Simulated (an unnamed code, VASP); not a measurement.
# One calculation of RbH, two programs

```
Rb H
1.0
     0.00000    3.01850    3.01850
     3.01850    0.00000    3.01850
     3.01850    3.01850    0.00000
Rb H
1 1
Direct
  0.00000 0.00000 0.00000
  0.50000 0.50000 0.50000
```

Alike in both runs: functional PBE; k mesh 8 × 8 × 8; occupations fermi-dirac, width 0.02 eV; no spin polarisation.

The unnamed code relaxed the structure, and its values are those at the end. VASP's run is a single point on that final structure, the one shown.

|  | VASP | unnamed code |
| --- | --- | --- |
| version | VASP 6.6.1 | unnamed code |
| potentials or method | VASP PAW PBE potentials, release 64 (Rb_sv, H) | plane-wave PAW, scalar-relativistic |
| plane-wave cutoff (eV) | 520 | 420 |
| valence electrons in the cell | 10 | 10 |

```tsv
	VASP	unnamed code	unnamed code less VASP
gap on the k mesh at the Fermi level (eV)	2.92	2.92	+0.002
pressure (GPa)	0.1	0.1	+0.01
```

The functional is the same, so the differences come from potentials, cutoffs and numerics. The unnamed code warned: «gradients_without_spin_orbit».

A k mesh can miss the band edges.

Run times:

|  | unnamed code | VASP |
| --- | --- | --- |
| wall time | 2 s | not given |
| run on | 1 thread | 1 core |
| processor | Intel Xeon Platinum 8488C (Sapphire Rapids) | Intel Xeon Platinum 8488C (Sapphire Rapids) |
| launch command | `dft run input.yaml --threads 1 --pin off --max-ram 2560MiB --backend cpu --events-out ev --progress --plain --runs-dir out` | `mpirun -np 1 vasp_std > vasp.out` |

Each run was timed once on a host shared with other jobs, which can slow it. The unnamed code's time covers its whole relaxation. The unnamed code was a development build. These times show the scale of the cost.
